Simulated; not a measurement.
**Relaxing ScCuO₂**

Theory: DFT PBE, scalar-relativistic, plane waves, PAW. Cutoff 420 eV, Γ-centred k mesh, Gaussian smearing, no spin polarisation in the final step.

The start is a database structure of ScCuO₂, space group R-3m (No. 166).

```xyz
4
Lattice="1.6077 0.9282 5.6963 -1.6077 0.9282 5.6963 0.0000 -1.8565 5.6963" Properties=species:S:1:pos:R:3 pbc="T T T"
Sc    0.0000    0.0000    8.5445
Cu    0.0000    0.0000    0.0000
O     0.0000    0.0000    1.7978
O     0.0000    0.0000   15.2912
```

Steps on the 6×6×6 mesh (4 atoms). 5 of 5 steps are shown, and the free energy counts from the last. Trial steps that were taken back and renewals of the plane-wave basis can be among the rows.

| step | ΔF (meV/atom) | V (Å³/atom) | P (GPa) | largest force component (eV/Å) |
| --- | --- | --- | --- | --- |
| 1 | 9.4 | 12.75 | 2.85 | 0.906 |
| 2 | 3.7 | 12.97 | 1.25 | 0.299 |
| 3 | 1.3 | 13.00 | 0.35 | 0.127 |
| 4 | 0.9 | 13.01 | 0.02 | 0.012 |
| 5 | 0.0 | 13.01 | 0.14 | 0.012 |

A final relaxation ran on a 12×12×12 mesh. The relaxed crystal, R-3m (No. 166):

```cif
data_structure
_symmetry_space_group_name_H-M 'R-3m:H'
_symmetry_Int_Tables_number 166
_cell_length_a 3.2437
_cell_length_b 3.2437
_cell_length_c 17.1456
_cell_angle_alpha 90.000
_cell_angle_beta 90.000
_cell_angle_gamma 120.000
_cell_volume 156.23
loop_
_atom_site_label
_atom_site_type_symbol
_atom_site_symmetry_multiplicity
_atom_site_Wyckoff_symbol
_atom_site_fract_x
_atom_site_fract_y
_atom_site_fract_z
_atom_site_occupancy
Sc1 Sc 3 b 0.66667 0.33333 0.83333 1
Cu1 Cu 3 a 0.00000 0.00000 0.00000 1
O1 O 6 c 0.33333 0.66667 0.77392 1
```

```yaml
Volume_per_atom: 13.02 Å³
Density: 4.48 g/cm³
Energy_over_the_elements: -2.366 eV/atom
Gap_on_the_12×12×12_mesh: 2.24 eV
```

Energies over the elements count from the elements' standard structures at the same level (O₂ as a molecule), with no empirical corrections.

The final run used a 12×12×12 mesh on its 4-atom cell and 0.02 eV smearing.

A structure relaxed within its symmetry needn't be a true minimum.

Cost: 3 runs of about 1 core-minutes in all, on Arm Neoverse V2 (shared hosts).